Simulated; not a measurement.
# NiO2: a sublattice displacement scan

This session takes NiO2 and sets out to measure how stiffly every Ni atom is held.

Program: an electronic-structure code. Level of theory: DFT r2SCAN, scalar-relativistic, plane waves, PAW. These are calculated values, not measurements.

### 1 Starting point

It takes space group P6_3/mmc (No. 194, hexagonal). Conventional cell: a = 2.773 Å, b = 2.773 Å, c = 10.270 Å, α = 90.00°, β = 90.00°, γ = 120.00°. Ni (site symmetry -3m) has 6 O at 1.86 Å as nearest neighbours. Around O (site symmetry 3m) lie 3 Ni at 1.86 Å.

As a file:

```
CELL_PARAMETERS angstrom
2.77345 0.00000 0.00000
-1.38673 2.40188 0.00000
0.00000 0.00000 10.27003
ATOMIC_POSITIONS crystal
Ni 0.00000 0.00000 0.00000
Ni 0.00000 0.00000 0.50000
O 0.66667 0.33333 0.09159
O 0.66667 0.33333 0.40841
O 0.33333 0.66667 0.90841
O 0.33333 0.66667 0.59159
```

It goes back to an entry of the Materials Project, which need not be the stable form.

This cell was relaxed beforehand with the same method: volume 11.40 Å³/atom, gap on the mesh 1.63 eV.

### 2 Zero of the scan

input.yaml reads:

```yaml
crystal:
  lattice:
    - [2.7734522552, 0.0, 0.0]
    - [-1.3867261276, 2.4018801092, 0.0]
    - [0.0, 0.0, 10.2700297085]
  atoms:
    - { symbol: Ni, position: [0.0, 0.0, 0.0] }
    - { symbol: Ni, position: [0.0, 0.0, 0.5] }
    - { symbol: O, position: [0.6666666667, 0.3333333333, 0.0915931262] }
    - { symbol: O, position: [0.6666666667, 0.3333333333, 0.4084068738] }
    - { symbol: O, position: [0.3333333333, 0.6666666667, 0.9084068738] }
    - { symbol: O, position: [0.3333333333, 0.6666666667, 0.5915931262] }
basis:
  ecutwfc: 500
kpoints:
  mp_grid: { grid: [12, 12, 4] }
hamiltonian:
  xc: r2scan
scf:
  occupations: { method: gaussian, width: 0.05 }
output:
  forces: true
  stress: true
  eigenvalues: true
  write_density: true
  write_potential: true
  elf: true
  volumetric_format: npy
```

Command:

```bash
dft run input.yaml --threads 1 --pin off --max-ram 2560MiB --backend cpu --events-out ev --progress --plain --runs-dir out
```

The log of the run, cut to the lines that bear on the results:

```text
Warning: RAYON_NUM_THREADS=1 ignored (pool sized by the plan → 1); use --threads N
[...]
Pseudopotentials: kind: paw
Pseudopotential: Ni, paw, valence charge 18, recommended cutoff 500 eV (meta_gga), Ni.paw
Pseudopotential: O, paw, valence charge 6, recommended cutoff 500 eV (meta_gga), O.paw
Functional definition: r2SCAN
[...]
Crystal: 6 atoms, lattice volume = 68.414 Å³
Basis set: ecut = 500 eV, 1693 PW (Γ), exchange–correlation on 96×96×300 points (64 copies of the dense FFT grid, shifted against one another)
Bands: 36, of which v1, the nominal top of the filled ones, is band 30 counted from 1 (29 counted from 0)
Symmetry: 24 space group operations
Space group: P63/mmc (ITA 194), of the structure as read, at distance tolerance 4.1e-5 Å
k-points: 57 of 576
[...]
SCF iter   1: F=—  HF=-13959.592752 eV  |F-HF|=—  |Δ(HF+E_count)|=         —  Δρ=2.87e-2  dr2=4.37e-1  dr2_τ=3.03e-1  ethr=1.77e-3  ⟨swp⟩=6.6  Hψ=8429  notcnv=0
[...]
SCF iter   9: F=-13959.779516 eV  HF=-13959.779516 eV  |F-HF|=4.63e-9  |Δ(HF+E_count)|=   4.88e-9  Δρ=5.86e-6  dr2=1.49e-8  dr2_τ=8.59e-10  ethr=1.67e-10  ⟨swp⟩=15.5  Hψ=17030  notcnv=0
[...]
SCF converged after 9 iterations
Free energy (F): -13959.779516 eV
[...]
E sigma→0 (E₀):  -13959.779516 eV
Fermi energy:    6.103705 eV
[...]
--- Forces (eV/Å), atoms counted from 1 ---
  atom   1  Ni     0.00000000     0.00000000     0.00000000
  atom   2  Ni     0.00000000    -0.00000000     0.00000000
  atom   3  O     -0.00000000     0.00000000     0.00122340
  atom   4  O     -0.00000000     0.00000000    -0.00122340
  atom   5  O      0.00000000    -0.00000000    -0.00122340
  atom   6  O      0.00000000    -0.00000000     0.00122340
[...]
--- Stress (GPa, compression-positive) ---
        0.044309      -0.000000       0.000000
        0.000000       0.044309       0.000000
        0.000000       0.000000      -0.001130
  P = ⅓ Tr σ = 0.0292 GPa (0.292 kbar)
--- Band table (eV; the first three rows and the last of 57) ---
[...]
```

Wall time 52 s (1 thread of Intel Xeon at 2.50GHz (Skylake/Cascade Lake), shared host); peak memory 0.61 GiB.

Density in a lattice plane of the grid's cell (edges 2.77 and 10.27 Å, at 0.000 of the third edge), which holds Ni.

Ten even steps from ' ' (0.01 e/Å³) to '@' (60.12 e/Å³):
```
..          
            
            
            
            
            
            
            
..          
@@..      ..
..          
            
            
            
            
            
            
            
..          
@@..      ..
```
Columns run along the first of these edges and rows up along the second, over one cell in 6 and 20 even steps from the bottom left corner. Atoms in the plane (fractional): Ni at (0.00, 0.00), Ni at (0.00, 0.50).

ELF in the same plane.

Ten even steps from '0' (0.00) to '9' (0.73):
```
533633
116961
005850
001210
000000
001210
005850
116961
533633
951115
533633
116961
005850
001210
000000
001210
005850
116961
533633
951115
```
Columns run along the first of these edges and rows up along the second, over one cell in 6 and 20 even steps from the bottom left corner. Atoms in the plane (fractional): Ni at (0.00, 0.00), Ni at (0.00, 0.50).

Both are smooth fields of the valence electrons: close to the nuclei they are not physical.

Maxima of ELF outside the ion cores: 0.89 beside O, off the lines to its neighbours, 0.6 Å from O; 0.83 in the shell around O, 0.6 Å from O.

Reference values: F = -13959.7795 eV; pressure 0.03 GPa; largest force 0.001 eV/Å; gap on the mesh 1.63 eV.

### 3 Next: a sublattice displacement scan

Every Ni atom is moved by x along the Cartesian unit vector (0.000, -0.862, 0.507); the cell and all other atoms stay fixed. Forces below are components along that vector, summed over the moved atoms.

### 4 x = -0.300 Å

Changes to input.yaml since step 2:

```diff
@@ -6,4 +6,4 @@
   atoms:
-    - { symbol: Ni, position: [0.0, 0.0, 0.0] }
-    - { symbol: Ni, position: [0.0, 0.0, 0.5] }
+    - { symbol: Ni, position: [0.0538470759, 0.1076941519, -0.0147960661] }
+    - { symbol: Ni, position: [0.0538470759, 0.1076941519, 0.4852039339] }
     - { symbol: O, position: [0.6666666667, 0.3333333333, 0.0915931262] }
@@ -24,5 +24 @@
   eigenvalues: true
-  write_density: true
-  write_potential: true
-  elf: true
-  volumetric_format: npy
```

Command:

```bash
dft run input.yaml --threads 1 --pin off --max-ram 2560MiB --backend cpu --events-out ev --progress --plain --runs-dir out
```

The log of the run, cut to the lines that bear on the results:

```text
Warning: RAYON_NUM_THREADS=1 ignored (pool sized by the plan → 1); use --threads N
[...]
[... 4 set-up lines as earlier in the session ...]
[...]
Crystal: 6 atoms, lattice volume = 68.414 Å³
Basis set: ecut = 500 eV, 1693 PW (Γ), exchange–correlation on 96×96×300 points (64 copies of the dense FFT grid, shifted against one another)
Bands: 36, of which v1, the nominal top of the filled ones, is band 30 counted from 1 (29 counted from 0)
Symmetry: 2 space group operations
Space group: Cm (ITA 8), of the structure as read, at distance tolerance 4.1e-5 Å
k-points: 164 of 576 (time reversal used)
[...]
SCF iter   1: F=—  HF=-13956.849075 eV  |F-HF|=—  |Δ(HF+E_count)|=         —  Δρ=2.74e-2  dr2=3.35e-1  dr2_τ=3.43e-1  ethr=1.77e-3  ⟨swp⟩=6.5  Hψ=24964  notcnv=0
[...]
SCF iter  12: F=-13957.046436 eV  HF=-13957.046436 eV  |F-HF|=8.37e-8  |Δ(HF+E_count)|=   5.90e-8  Δρ=9.53e-6  dr2=9.46e-8  dr2_τ=4.83e-9  ethr=1.67e-10  ⟨swp⟩=10.0  Hψ=29811  notcnv=0
[...]
SCF converged after 12 iterations
Free energy (F): -13957.046436 eV
[...]
E sigma→0 (E₀):  -13957.046436 eV
Fermi energy:    6.395828 eV
[...]
--- Forces (eV/Å), atoms counted from 1 ---
  atom   1  Ni     0.00000000    -8.96217908     6.81407374
  atom   2  Ni     0.00000000    -6.23654313     5.26167462
  atom   3  O     -0.00000000     1.63666268    -1.73497816
  atom   4  O     -0.00000000     3.73728451    -3.96711665
  atom   5  O     -0.00000000     7.32556354    -5.07818049
  atom   6  O     -0.00000000     2.49921431    -1.29499516
[...]
--- Stress (GPa, compression-positive) ---
       13.375559      -0.000000       0.000000
       -0.000000      24.609758      -9.860502
        0.000000      -9.860437       8.621264
  P = ⅓ Tr σ = 15.5355 GPa (155.355 kbar)
--- Band table (eV; the first three rows and the last of 164) ---
[...]
```

Run time: 3.5 min. Hardware: 1 thread of Intel Xeon at 2.50GHz (Skylake/Cascade Lake), shared host; peak memory 0.73 GiB.

### 5 At x = 0.225 Å

Changes to input.yaml since step 4:

```diff
@@ -6,4 +6,4 @@
   atoms:
-    - { symbol: Ni, position: [0.0538470759, 0.1076941519, -0.0147960661] }
-    - { symbol: Ni, position: [0.0538470759, 0.1076941519, 0.4852039339] }
+    - { symbol: Ni, position: [-0.040385307, -0.0807706139, 0.0110970495] }
+    - { symbol: Ni, position: [-0.040385307, -0.0807706139, 0.5110970495] }
     - { symbol: O, position: [0.6666666667, 0.3333333333, 0.0915931262] }
```

Command:

```bash
dft run input.yaml --threads 1 --pin off --max-ram 2560MiB --backend cpu --events-out ev --progress --plain --runs-dir out
```

The log of the run, cut to the lines that bear on the results:

```text
Warning: RAYON_NUM_THREADS=1 ignored (pool sized by the plan → 1); use --threads N
[...]
[... 4 set-up lines as earlier in the session ...]
[...]
Crystal: 6 atoms, lattice volume = 68.414 Å³
Basis set: ecut = 500 eV, 1693 PW (Γ), exchange–correlation on 96×96×300 points (64 copies of the dense FFT grid, shifted against one another)
Bands: 36, of which v1, the nominal top of the filled ones, is band 30 counted from 1 (29 counted from 0)
[... 2 set-up lines as earlier in the session ...]
k-points: 164 of 576 (time reversal used)
[...]
SCF iter   1: F=—  HF=-13958.084916 eV  |F-HF|=—  |Δ(HF+E_count)|=         —  Δρ=2.74e-2  dr2=3.67e-1  dr2_τ=3.25e-1  ethr=1.77e-3  ⟨swp⟩=6.6  Hψ=24647  notcnv=0
[...]
SCF iter  15: F=-13958.278418 eV  HF=-13958.278418 eV  |F-HF|=2.14e-9  |Δ(HF+E_count)|=   1.25e-8  Δρ=3.51e-6  dr2=6.07e-9  dr2_τ=4.88e-10  ethr=1.67e-10  ⟨swp⟩=10.2  Hψ=23849  notcnv=0
[...]
SCF converged after 15 iterations
Free energy (F): -13958.278418 eV
[...]
E sigma→0 (E₀):  -13958.278418 eV
Fermi energy:    6.253787 eV
[...]
--- Forces (eV/Å), atoms counted from 1 ---
  atom   1  Ni    -0.00000000     5.97123798    -4.62346522
  atom   2  Ni    -0.00000000     4.90009230    -4.01024041
  atom   3  O      0.00000000    -4.47222460     3.18198135
  atom   4  O      0.00000000    -2.07395473     1.24171611
  atom   5  O      0.00000000    -1.49904440     1.44088387
  atom   6  O      0.00000000    -2.82605561     2.76889303
[...]
--- Stress (GPa, compression-positive) ---
        7.380341      -0.000000       0.000000
       -0.000000      13.466714      -5.309637
        0.000000      -5.309617       4.698464
  P = ⅓ Tr σ = 8.5152 GPa (85.152 kbar)
--- Band table (eV; the first three rows and the last of 164) ---
[...]
```

Wall time 3.2 min (1 thread of Intel Xeon at 2.50GHz (Skylake/Cascade Lake), shared host); peak memory 0.73 GiB.

### 6 Point x = -0.150 Å

Changes to input.yaml since step 5:

```diff
@@ -6,4 +6,4 @@
   atoms:
-    - { symbol: Ni, position: [-0.040385307, -0.0807706139, 0.0110970495] }
-    - { symbol: Ni, position: [-0.040385307, -0.0807706139, 0.5110970495] }
+    - { symbol: Ni, position: [0.026923538, 0.0538470759, -0.007398033] }
+    - { symbol: Ni, position: [0.026923538, 0.0538470759, 0.492601967] }
     - { symbol: O, position: [0.6666666667, 0.3333333333, 0.0915931262] }
```

Command:

```bash
dft run input.yaml --threads 1 --pin off --max-ram 2560MiB --backend cpu --events-out ev --progress --plain --runs-dir out
```

The log of the run, cut to the lines that bear on the results:

```text
Warning: RAYON_NUM_THREADS=1 ignored (pool sized by the plan → 1); use --threads N
[...]
[... 4 set-up lines as earlier in the session ...]
[...]
Crystal: 6 atoms, lattice volume = 68.414 Å³
Basis set: ecut = 500 eV, 1693 PW (Γ), exchange–correlation on 96×96×300 points (64 copies of the dense FFT grid, shifted against one another)
Bands: 36, of which v1, the nominal top of the filled ones, is band 30 counted from 1 (29 counted from 0)
[... 2 set-up lines as earlier in the session ...]
k-points: 164 of 576 (time reversal used)
[...]
SCF iter   1: F=—  HF=-13958.933213 eV  |F-HF|=—  |Δ(HF+E_count)|=         —  Δρ=2.79e-2  dr2=4.00e-1  dr2_τ=3.12e-1  ethr=1.77e-3  ⟨swp⟩=6.6  Hψ=24566  notcnv=0
[...]
SCF iter  12: F=-13959.123210 eV  HF=-13959.123210 eV  |F-HF|=7.23e-9  |Δ(HF+E_count)|=   2.38e-8  Δρ=9.01e-6  dr2=1.79e-8  dr2_τ=3.23e-9  ethr=1.67e-10  ⟨swp⟩=11.2  Hψ=29683  notcnv=0
[...]
SCF converged after 12 iterations
Free energy (F): -13959.123210 eV
[...]
E sigma→0 (E₀):  -13959.123210 eV
Fermi energy:    6.160415 eV
[...]
--- Forces (eV/Å), atoms counted from 1 ---
  atom   1  Ni     0.00000000    -3.65273310     2.86563319
  atom   2  Ni     0.00000000    -3.35768116     2.69617722
  atom   3  O     -0.00000000     1.20444889    -1.06897708
  atom   4  O     -0.00000000     1.85530445    -1.69063701
  atom   5  O     -0.00000000     2.44833422    -1.79624991
  atom   6  O     -0.00000000     1.50236917    -1.00553907
[...]
--- Stress (GPa, compression-positive) ---
        3.247629      -0.000000       0.000000
       -0.000000       5.842900      -2.272172
        0.000000      -2.272151       2.025204
  P = ⅓ Tr σ = 3.7052 GPa (37.052 kbar)
--- Band table (eV; the first three rows and the last of 164) ---
[...]
```

Run time: 2.8 min. Hardware: 1 thread of Intel Xeon at 2.50GHz (Skylake/Cascade Lake), shared host; peak memory 0.73 GiB.

### 7 Results of the scan

The scan, with free energies counted from the undisturbed cell:

| x (Å) | ΔE (meV/cell) | force on the moved atoms (eV/Å) | pressure (GPa) | gap on the mesh (eV) |
| --- | --- | --- | --- | --- |
| -0.300 | 2733.1 | 19.221 | 15.5 | 0.85 |
| -0.150 | 656.3 | 8.862 | 3.7 | 1.49 |
| 0.000 | 0.0 | 0.000 | 0.0 | 1.63 |
| 0.225 | 1501.1 | -13.747 | 8.5 | 1.27 |

### 8 Results

```
                                                        quantity                                       value
force constant along x, from the points at -0.150, 0 and 0.225 Å  59.89 eV/Å² for the 2 moved atoms together
```

Near the site the force constant is 59.89 eV/Å² for the 2 atoms together, 29.94 on average. The step of 0.23 Å is wide, so anharmonic terms mix in. The undisturbed cell stays the lowest of the sampled points. The gap on the mesh stays between 0.85 and 1.63 eV. Layers here are held mostly by dispersion, which this level lacks, so their spacing and the stiffness across them are unreliable there.
